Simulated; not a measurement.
## How the vibrations of GaSb change with volume

All numbers below come from an electronic-structure code, DFT LDA, scalar-relativistic, plane waves, PAW. Settings: 420 eV plane-wave cutoff, Γ-centred 12×12×12 mesh, Fermi-Dirac smearing of 0.15 eV. No spin polarisation. Phonons by linear response, acoustic sum rule imposed.

Relaxed structure:
```
Ga Sb
1.0
     0.00000    3.02507    3.02507
     3.02507    0.00000    3.02507
     3.02507    3.02507    0.00000
Ga Sb
1 1
Direct
  0.00000 0.00000 0.00000
  0.75000 0.75000 0.75000
```

In a metal, frequencies depend on the k mesh and the smearing, soft modes most.

Cells at 0.98 and 1.02 times the equilibrium volume were relaxed in shape and atoms as far as symmetry leaves them free; γ = −d ln ν / d ln V, modes matched by rank.

(1) Give the optical frequencies at Γ (cm⁻¹) at the three volumes and the mode Grüneisen parameters.

(2) What pressures hold the two strained cells, and what bulk modulus follows?

Answers

(1)
| 0.98 V | V | 1.02 V | γ | degeneracy |
| --- | --- | --- | --- | --- |
| 229 | 223 | 217 | 1.33 | 3 |

(2) 1.17 GPa at 0.98 V and -1.04 GPa at 1.02 V, so B = −dP/d ln V ≈ 55 GPa.

Time and hardware: 6 of the runs behind this needed 1.9 to 17 s of wall time each (median 13 s), on one thread of AMD EPYC 9R45 (Zen 5) or Intel Xeon Platinum 8488C (Sapphire Rapids). The hosts were shared with other jobs. The program was a development build.
